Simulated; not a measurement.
**Y on a Ga site in GaAs, calculated**

Computed with a plane-wave PAW code (scalar-relativistic, PAW set soft_2): PBEsol, no spin polarisation, 420 eV cutoff, k-mesh 2×2×2 shifted by half a step.

The relaxed host crystal (Kohn–Sham gap 0.43 eV):

```
Ga As
1.0
     0.00000    2.82893    2.82893
     2.82893    0.00000    2.82893
     2.82893    2.82893    0.00000
Ga As
1 1
Direct
  0.00000 0.00000 0.00000
  0.25000 0.25000 0.25000
```

Supercell of 32 atoms, rows of the matrix [[-1,3,-1],[-1,-1,-1],[-1,-1,3]] times the cell vectors; Y on a Ga site at (0.000, 0.000, 0.000) in fractions of the cell above. Atoms are relaxed at the host's cell.

Distances from the Y atom (Å), by shell of the perfect crystal:

```
shell  perfect crystal  relaxed, charge 0
 4 As             2.45               2.70
```

```csv
charge,gap of the cell on the mesh (eV),carriers
0,1.85,none in the bands
```

On this mesh the host's own supercell has a gap of 2.03 eV.

Formation energy of the neutral defect: -0.16 eV, taking atoms from and to the elements' standard states (no corrections for gases), so it belongs to those chemical potentials alone.

A negative value doesn't mean that the atoms enter by themselves: with the elements as reservoirs, compounds of them would form first.

Relaxed cell at charge 0:

```
GaAs Y_Ga charge 0
1.0
     5.6579   -5.6579    5.6579
    -5.6579   -5.6579   -5.6579
     5.6579    5.6579   -5.6579
Y Ga As
1 15 16
Direct
  0.2500 0.2500 0.5000
  0.5034 0.2500 0.2456
  0.5034 0.9956 0.5000
  0.7500 0.2500 0.0000
  0.7422 0.9966 0.2466
  0.7500 0.7500 0.5000
  0.9956 0.2500 0.7534
  0.9966 0.9966 0.9922
  0.9966 0.7422 0.2466
  0.9956 0.5034 0.5000
  0.2500 0.9956 0.7534
  0.2500 0.7500 0.0000
  0.2500 0.5034 0.2456
  0.5044 0.7578 0.7544
  0.5044 0.5044 0.0078
  0.7578 0.5044 0.7544
  0.5254 0.5254 0.7754
  0.7474 0.5017 0.5000
  0.7474 0.2500 0.7517
  0.9983 0.4956 0.2483
  0.9746 0.2500 0.5000
  0.9983 0.9983 0.7456
  0.2500 0.5017 0.9974
  0.2500 0.2500 0.2246
  0.2500 0.9746 0.5000
  0.2500 0.7474 0.7517
  0.5017 0.2500 0.9974
  0.4956 0.9983 0.2483
  0.5017 0.7474 0.5000
  0.7526 0.0044 0.0026
  0.7526 0.7526 0.2544
  0.0044 0.7526 0.0026
```

Caveats: semilocal functionals make gaps too small, which shifts levels too; small supercell, so energies and levels can be off by tenths of an eV; the atoms kept the symmetry of the start, so a distorted state could lie lower.

Cost: 4 of the runs behind this (inputs of 2 to 32 atoms) took 1.6 to 46 s of wall time each, on 8 threads of Arm Neoverse V1. Of these: PBEsol cell relaxation (2 atoms), 3.3 s; PBEsol single point (32 atoms), 9.8 s; PBEsol relaxation (32 atoms), 46 s. Launch command: `dft run input.yaml --threads 8 --pin off --max-ram 16384MiB --backend cpu --events-out ev --progress --plain --runs-dir out`. This isn't a like-for-like benchmark. The machines were shared with other jobs. The program was a development build.
